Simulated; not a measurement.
**Does relaxation matter for the field gradients of PH₃O₄?**

Start: a COD entry.

```cif
data_PH3O4
_symmetry_space_group_name_H-M 'P2_1/c'
_symmetry_Int_Tables_number 14
_cell_length_a 5.7572
_cell_length_b 4.8310
_cell_length_c 11.5740
_cell_angle_alpha 90.000
_cell_angle_beta 95.274
_cell_angle_gamma 90.000
loop_
_atom_site_label
_atom_site_type_symbol
_atom_site_symmetry_multiplicity
_atom_site_Wyckoff_symbol
_atom_site_fract_x
_atom_site_fract_y
_atom_site_fract_z
H1 H 4 e 0.4708 0.6123 0.1768
H5 H 4 e 0.8696 0.4659 0.1696
H9 H 4 e 0.2663 0.9405 0.0433
P P 4 e 0.2092 0.3004 0.1402
O17 O 4 e 0.2835 0.1646 0.2534
O21 O 4 e 0.3228 0.5889 0.1290
O25 O 4 e 0.9429 0.3409 0.1192
O29 O 4 e 0.2755 0.1320 0.0337
```

One atom of each set is listed.

Method: Kohn–Sham DFT, PBE, plane waves and PAW, scalar-relativistic, 420 eV cutoff, Γ-centred 4×4×2 k-points, Fermi–Dirac smearing 0.02 eV.

The largest force at the start is 2.6 eV/Å. Relaxing the ions at fixed cell moves them by 0.137 Å at most (atom 10, H) and 0.103 Å rms.

```csv
site,moved (Å),first shell before,first shell after,V_zz before (10²¹ V/m²),η before
H1,0.130,1 O at 0.98 Å,1 O at 1.03 Å,3.35,0.10
H5,0.128,1 O at 0.96 Å,1 O at 1.02 Å,3.86,0.09
H9,0.137,1 O at 0.93 Å,1 O at 0.99 Å,5.22,0.07
P,0.064,4 O at 1.49–1.55 Å,4 O at 1.52–1.57 Å,-2.07,0.32
O17,0.125,1 P at 1.49 Å; also 2 H at 1.58–1.62 Å,1 P at 1.52 Å; also 2 H at 1.49–1.54 Å,8.24,0.32
O21,0.077,"1 H at 0.98 Å, 1 P at 1.55 Å, angle 114°","1 H at 1.03 Å, 1 P at 1.57 Å; also 1 H at 1.81 Å",11.11,0.84
O25,0.060,"1 H at 0.96 Å, 1 P at 1.54 Å, angle 118°","1 H at 1.02 Å, 1 P at 1.56 Å, angle 117°",11.71,0.69
O29,0.057,"1 H at 0.93 Å, 1 P at 1.55 Å, angle 114°","1 H at 0.99 Å, 1 P at 1.57 Å, angle 114°",12.47,0.76
```

(1) What are V_zz and η after the relaxation?

## Answers

(1) 

| site | V_zz after | η after | change of V_zz |
| --- | --- | --- | --- |
| H1 | 2.00 | 0.14 | -1.35 |
| H5 | 2.28 | 0.14 | -1.58 |
| H9 | 3.29 | 0.09 | -1.93 |
| P | -1.50 | 0.71 | +0.57 |
| O17 | 9.09 | 0.44 | +0.85 |
| O21 | 11.22 | 0.88 | +0.11 |
| O25 | 11.58 | 0.74 | -0.13 |
| O29 | 12.62 | 0.79 | +0.15 |

The largest change of V_zz is on H9, from 5.22 to 3.29. In per cent, |V_zz| changes by -41 to -37 on H, -28 on P, -1 to +10 on O (all sites that start above 0.5). Where |V_zz| stays above 0.1, η moves most on P, from 0.32 to 0.71. The bonds to hydrogen get longer (H–O from 0.98 to 1.03 Å), and the gradient at hydrogen falls steeply with it.

Timing: of two timed runs behind this (inputs of 32 atoms), the shorter needed 46 s of wall time and the longer 2.8 min, on one thread of Arm Neoverse V2. Launch command: `dft run input.yaml --threads 1 --pin off --max-ram 3072MiB --backend cpu --events-out ev --progress --plain --runs-dir out`. The hosts were shared, and the program was a development build.
